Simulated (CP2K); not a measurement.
# BiTeBr (P3m1) in CP2K: further runs, part 2 of 2

CP2K 2026.2.

**3. Band structure, TB-mBJ**

The input, bitebr_bands.inp:

```
&GLOBAL
  PROJECT bitebr_bands
  RUN_TYPE ENERGY
  PRINT_LEVEL LOW
&END GLOBAL
&FORCE_EVAL
  METHOD QS
  &DFT
    BASIS_SET_FILE_NAME BASIS_MOLOPT_UZH
    POTENTIAL_FILE_NAME POTENTIAL_UZH
    &MGRID
      CUTOFF 675
      REL_CUTOFF 60
      NGRIDS 4
    &END MGRID
    &QS
      METHOD GPW
      EPS_DEFAULT 1.0E-9
    &END QS
    &KPOINTS
      SCHEME MONKHORST-PACK 7 7 4
      GAMMA_CENTERED T
      SYMMETRY T
      SYMMETRY_BACKEND SPGLIB
    &END KPOINTS
    &SCF
      SCF_GUESS ATOMIC
      EPS_SCF 1.0E-6
      MAX_SCF 100
      ADDED_MOS 12
      CHOLESKY OFF
      EPS_EIGVAL 1.0E-7
      &DIAGONALIZATION ON
        ALGORITHM STANDARD
      &END DIAGONALIZATION
      &MIXING ON
        METHOD BROYDEN_MIXING
        ALPHA 0.4
        BETA 1.5
        NBUFFER 8
      &END MIXING
      &SMEAR ON
        METHOD FERMI_DIRAC
        ELECTRONIC_TEMPERATURE 580.23
      &END SMEAR
    &END SCF
    &XC
      &XC_FUNCTIONAL
        &MGGA_X_TB09
        &END MGGA_X_TB09
        &LDA_C_PW
        &END LDA_C_PW
      &END XC_FUNCTIONAL
    &END XC
    &PRINT
      &KPOINTS ON
      &END KPOINTS
      &MULLIKEN ON
      &END MULLIKEN
      &MO ON
        ENERGIES T
        OCCUPATION_NUMBERS T
        &EACH
          QS_SCF 0
        &END EACH
        ADD_LAST NUMERIC
      &END MO
      &BAND_STRUCTURE
        FILE_NAME bands.bs
        ADDED_MOS 6
        &KPOINT_SET
          UNITS B_VECTOR
          NPOINTS 6
          SPECIAL_POINT GAMMA 0.00000000 0.00000000 0.00000000
          SPECIAL_POINT M 0.50000000 0.00000000 0.00000000
          SPECIAL_POINT K 0.33333333 0.33333333 0.00000000
          SPECIAL_POINT GAMMA 0.00000000 0.00000000 0.00000000
          SPECIAL_POINT A 0.00000000 0.00000000 0.50000000
          SPECIAL_POINT L 0.50000000 0.00000000 0.50000000
          SPECIAL_POINT H 0.33333333 0.33333333 0.50000000
          SPECIAL_POINT A 0.00000000 0.00000000 0.50000000
        &END KPOINT_SET
        &KPOINT_SET
          UNITS B_VECTOR
          NPOINTS 6
          SPECIAL_POINT L 0.50000000 0.00000000 0.50000000
          SPECIAL_POINT M 0.50000000 0.00000000 0.00000000
        &END KPOINT_SET
        &KPOINT_SET
          UNITS B_VECTOR
          NPOINTS 6
          SPECIAL_POINT K 0.33333333 0.33333333 0.00000000
          SPECIAL_POINT H 0.33333333 0.33333333 0.50000000
        &END KPOINT_SET
      &END BAND_STRUCTURE
    &END PRINT
  &END DFT
  &SUBSYS
    &CELL
      A 4.3096251506 0.0000000000 0.0000000000
      B -2.1548125753 3.7322448612 0.0000000000
      C 0.0000000000 0.0000000000 6.8077732200
      PERIODIC XYZ
    &END CELL
    &COORD
      SCALED
      Bi  0.0000000000 0.0000000000 0.0061479500
      Te  0.3333333333 0.6666666667 0.2609319900
      Br  0.6666666667 0.3333333333 0.7329200600
    &END COORD
    &KIND Bi
      BASIS_SET TZVP-MOLOPT-PBE-GTH-q5
      POTENTIAL GTH-PBE-q5
    &END KIND
    &KIND Te
      BASIS_SET TZVP-MOLOPT-PBE-GTH-q6
      POTENTIAL GTH-PBE-q6
    &END KIND
    &KIND Br
      BASIS_SET TZVP-MOLOPT-PBE-GTH-q7
      POTENTIAL GTH-PBE-q7
    &END KIND
    &PRINT
      &ATOMIC_COORDINATES ON
      &END ATOMIC_COORDINATES
      &CELL ON
      &END CELL
    &END PRINT
  &END SUBSYS
  &PRINT
    &FORCES ON
    &END FORCES
  &END PRINT
&END FORCE_EVAL
```

Potentials or basis: POTENTIAL_UZH Bi GTH-PBE-q5, Te GTH-PBE-q6, Br GTH-PBE-q7; TZVP-MOLOPT-PBE-GTH basis.

Run with:

```sh
OMP_NUM_THREADS=1 cp2k.psmp -i bitebr_bands.inp -o bitebr_bands.out
```

bitebr_bands.out:

```text

 CP2K| version string:                                       CP2K version 2026.2
 CP2K| Input file name                                          bitebr_bands.inp

 GLOBAL| Force Environment number                                              1
 GLOBAL| Basis set file name                                    BASIS_MOLOPT_UZH
 GLOBAL| Potential file name                                       POTENTIAL_UZH
 GLOBAL| MM Potential file name                                     MM_POTENTIAL
 GLOBAL| Coordinate file name                                      __STD_INPUT__
 GLOBAL| Method name                                                        CP2K
 GLOBAL| Project name                                               bitebr_bands
 GLOBAL| Run type                                                         ENERGY
 GLOBAL| FFT library                                                       FFTW3
 GLOBAL| Diagonalization library                                       ScaLAPACK
 GLOBAL| Cholesky decomposition library                                ScaLAPACK
 GLOBAL| DGEMM library                                                      BLAS
 GLOBAL| Direct generalized diagonalization requested                          F
 GLOBAL| Matrix multiplication library                                 ScaLAPACK
 GLOBAL| Global print level                                                  LOW
 GLOBAL| Total number of message passing processes                             1
 GLOBAL| Number of threads for this process                                    1
 GLOBAL| CPU model name                                                  UNKNOWN

 CELL| Volume [angstrom^3]:                                           109.500148
 CELL| Vector a [angstrom]:       4.310     0.000     0.000   |a| =     4.309625
 CELL| Vector b [angstrom]:      -2.155     3.732     0.000   |b| =     4.309625
 CELL| Vector c [angstrom]:       0.000     0.000     6.808   |c| =     6.807773
 CELL| Angle (b,c), alpha [degree]:                                    90.000000
 CELL| Angle (a,c), beta  [degree]:                                    90.000000
 CELL| Angle (a,b), gamma [degree]:                                   120.000000
 CELL| Numerically orthorhombic:                                              NO
 CELL| Periodicity                                                           XYZ

 CELL_REF| Volume [angstrom^3]:                                       109.500148
 CELL_REF| Vector a [angstrom     4.310     0.000     0.000   |a| =     4.309625
 CELL_REF| Vector b [angstrom    -2.155     3.732     0.000   |b| =     4.309625
[... 427 lines left out ...]
 MO|      1              -0.451969             -12.298711               2.000000
 MO|      2              -0.329921              -8.977618               2.000000
 MO|      3              -0.271656              -7.392140               2.000000
 MO|      4              -0.089486              -2.435050               2.000000
 MO|      5              -0.034049              -0.926527               2.000000
 MO|      6              -0.033957              -0.924024               2.000000
[... 13 lines left out ...]
 MO|     20               0.570787              15.531896               0.000000
 MO|     21               0.631456              17.182795               0.000000
 MO| Sum:                                                              18.000000
 MO| E(Fermi):            0.094168 a.u.          2.562452 eV
 MO| Band gap:            0.145320 a.u.          3.954353 eV

 MO| EIGENVALUES AND OCCUPATION NUMBERS FOR K POINT 11
 MO|
 MO|  Index      Eigenvalue [a.u.]        Eigenvalue [eV]             Occupation
 MO|      1              -0.453094             -12.329304               2.000000
 MO|      2              -0.335958              -9.141881               2.000000
 MO|      3              -0.263084              -7.158885               2.000000
 MO|      4              -0.079556              -2.164824               2.000000
 MO|      5              -0.049598              -1.349625               2.000000
 MO|      6              -0.037600              -1.023143               2.000000
[... 94 lines left out ...]
 MO|     20               0.563023              15.320641               0.000000
 MO|     21               0.616900              16.786701               0.000000
 MO| Sum:                                                              18.000000
 MO| E(Fermi):            0.094168 a.u.          2.562452 eV

 [... the levels of further k-points ...]

 !-----------------------------------------------------------------------------!
                     Mulliken Population Analysis

 #  Atom  Element  Kind  Atomic population                           Net charge
       1     Bi       1          4.246914                              0.753086
       2     Te       2          6.250847                             -0.250847
       3     Br       3          7.502239                             -0.502239
 # Total charge                             18.000000                 -0.000000

 !-----------------------------------------------------------------------------!

 KPOINTS| Band Structure Calculation
 KPOINTS| Number of k-point sets                                               3
 KPOINTS| Number of added MOs/bands                                            6
 KPOINTS| Number of k-points in set    1                                      43
 KPOINTS| In units of b-vector [2pi/Bohr]
 KPOINTS| Special point     1       GAMMA     0.000000     0.000000     0.000000
 KPOINTS| Special point     2           M     0.500000     0.000000     0.000000
 KPOINTS| Special point     3           K     0.333333     0.333333     0.000000
 KPOINTS| Special point     4       GAMMA     0.000000     0.000000     0.000000
 KPOINTS| Special point     5           A     0.000000     0.000000     0.500000
 KPOINTS| Special point     6           L     0.500000     0.000000     0.500000
 KPOINTS| Special point     7           H     0.333333     0.333333     0.500000
 KPOINTS| Special point     8           A     0.000000     0.000000     0.500000
 KPOINTS| Number of k-points in set    2                                       7
 KPOINTS| In units of b-vector [2pi/Bohr]
 KPOINTS| Special point     1           L     0.500000     0.000000     0.500000
 KPOINTS| Special point     2           M     0.500000     0.000000     0.000000
 KPOINTS| Number of k-points in set    3                                       7
 KPOINTS| In units of b-vector [2pi/Bohr]
 KPOINTS| Special point     1           K     0.333333     0.333333     0.000000
 KPOINTS| Special point     2           H     0.333333     0.333333     0.500000

 ENERGY| Total FORCE_EVAL ( QS ) energy [hartree]            -22.232412417744605
```

Results:

```yaml
Band_gap_on_the_k_mesh: 1.55 eV, direct
Band_gap_along_the_path: 1.53 eV, indirect (least direct gap 1.55 eV)
Mulliken_charges: Bi +0.75; Te -0.25; Br -0.50 e
```

Levels at the corners of the path, in eV from the valence-band top:
| point | band 5 | band 6 | band 7 | band 8 | band 9 | band 10 | band 11 | band 12 | band 13 | band 14 |
| --- | --- | --- | --- | --- | --- | --- | --- | --- | --- | --- |
| Γ | -2.00 | -2.00 | -0.67 | -0.66 | -0.66 | 1.85 | 2.64 | 2.64 | 7.15 | 8.62 |
| M | -3.18 | -2.86 | -2.03 | -1.14 | -0.69 | 2.21 | 3.27 | 4.24 | 6.02 | 9.93 |
| K | -3.29 | -3.28 | -2.22 | -1.74 | -1.07 | 3.51 | 4.25 | 4.25 | 8.08 | 8.51 |
| Γ | -2.00 | -2.00 | -0.67 | -0.66 | -0.66 | 1.85 | 2.64 | 2.64 | 7.15 | 8.62 |
| A | -2.01 | -2.01 | -0.59 | -0.59 | -0.03 | 1.53 | 2.44 | 2.44 | 7.56 | 8.71 |
| L | -2.74 | -2.72 | -1.49 | -1.41 | -1.23 | 2.80 | 3.17 | 3.71 | 6.67 | 9.72 |
| H | -3.68 | -3.54 | -1.46 | -0.96 | -0.53 | 2.49 | 3.39 | 3.83 | 8.59 | 9.14 |
| A | -2.01 | -2.01 | -0.59 | -0.59 | -0.03 | 1.53 | 2.44 | 2.44 | 7.56 | 8.71 |
| L | -2.74 | -2.72 | -1.49 | -1.41 | -1.23 | 2.80 | 3.17 | 3.71 | 6.67 | 9.72 |
| M | -3.18 | -2.86 | -2.03 | -1.14 | -0.69 | 2.21 | 3.27 | 4.24 | 6.02 | 9.93 |
| K | -3.29 | -3.28 | -2.22 | -1.74 | -1.07 | 3.51 | 4.25 | 4.25 | 8.08 | 8.51 |
| H | -3.68 | -3.54 | -1.46 | -0.96 | -0.53 | 2.49 | 3.39 | 3.83 | 8.59 | 9.14 |

Caveat: Mulliken charges move with the basis; this is a model potential without an energy functional, so only levels have meaning; spin-orbit coupling is left out, which as a rule narrows the gap of such compounds by several tenths of an eV; the basis of atomic orbitals isn't converged, which shifts pressures, moduli and gaps.

**4. Comparison with measurements**

Step 2. Against the measured gap of BiTeBr, 0.6 eV (optical; quoted in “Strongly spin-orbit coupled two-dimensional electron gas emerging near the surface of polar semiconductors”, 2012, arxiv:1212.1552), the calculated 1.48 eV is off by +0.88 eV. Spin-orbit coupling on Bi, Br, Te is left out. The value is that of r2SCAN in an atomic basis (POTENTIAL_UZH Bi GTH-SCAN-q5, Te GTH-SCAN-q6, Br GTH-SCAN-q7; TZVP-MOLOPT-SCAN-GTH basis), whose error adds to the functional's,, without temperature or zero-point motion. The cell is a database's relaxed one, not the measured one, which moves gaps too.

Step 3. Measured gap of BiTeBr: 0.6 eV (optical; quoted in “Strongly spin-orbit coupled two-dimensional electron gas emerging near the surface of polar semiconductors”, 2012, arxiv:1212.1552). This calculation gives 1.53 eV (+0.93 eV). Spin-orbit coupling on Bi, Br, Te is left out. The value is that of TB-mBJ in an atomic basis (POTENTIAL_UZH Bi GTH-PBE-q5, Te GTH-PBE-q6, Br GTH-PBE-q7; TZVP-MOLOPT-PBE-GTH basis), whose error adds to the functional's,, without temperature or zero-point motion. The cell is a database's relaxed one, not the measured one, which moves gaps too.
